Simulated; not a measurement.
TlBi₂: enthalpy against pressure

TlBi₂, P6/mmm, a = 5.765 Å, c = 3.395 Å. The structure is a Materials Project entry; whether it is the stable form wasn't checked. The program: PBE, PAW, 420 eV, Γ-centred 9×9×12 mesh on 3 atoms, Gaussian smearing 0.10 eV; no spin polarisation. Cell and atoms are relaxed at each pressure, and no other structure is tried, so the rows at high pressure may lie past a change of phase. y is the enthalpy over the state at zero pressure; there V0 = 32.580 Å³/atom. The pressures are the targets, met within 0.01 GPa.

| P (GPa) | y (eV/atom) |
| --- | --- |
| -2.0 | -0.4178 |
| 0.0 | 0.0000 |
| 2.0 | 0.3975 |
| 5.0 | 0.9653 |
| 10.0 | 1.8474 |
| 20.0 | ? |
| 40.0 | 6.4089 |

**Question.** Fit y = c1 P + c2 P² + c3 P³ to the other rows, say what c1 and c2 mean, and predict the missing value.

**Answer.** Least squares on the rows shown. y = 0.20345 P − 0.0021438 P² + 2.6576×10⁻⁵ P³. Since dH/dP = V, c1 is V0: 0.20345 eV/GPa × 160.2 = 32.593 Å³ against 32.580; c2 = −V0/(2B0) gives B0 = 47 GPa, where a Birch–Murnaghan fit to the volumes of the same runs (not shown) gives 40 GPa: a cubic over this range folds the higher terms into c2. Above P = −c2/(3 c3) = 27 GPa the cubic's slope, the volume, would rise with pressure, so the form fails there. At P = 20.0 the fit asked for gives 3.4241 eV/atom. The run gave 3.4837 eV/atom, so the fit is 0.0596 eV/atom too low, 0.87 % of the span of the series, against an rms of 0.0013 eV/atom on the fitted rows. With a term in P⁴ added, a fit to the same known rows predicts 3.4741 eV/atom, so most of the miss is curvature that the known rows already hold.

The mesh isn't the same in all rows (9×9×12, 9×9×14). Spin–orbit coupling is left out, which can shift energies with elements as heavy as these.

Timing: 7 of the runs behind this (inputs of 3 atoms) needed 27 to 67 s of wall time each (median 56 s), on 1 to 2 threads of Arm Neoverse V2 (where recorded). For example: PBE cell relaxation, 27 s on 2 threads. Some hosts were shared, and the program was a development build.
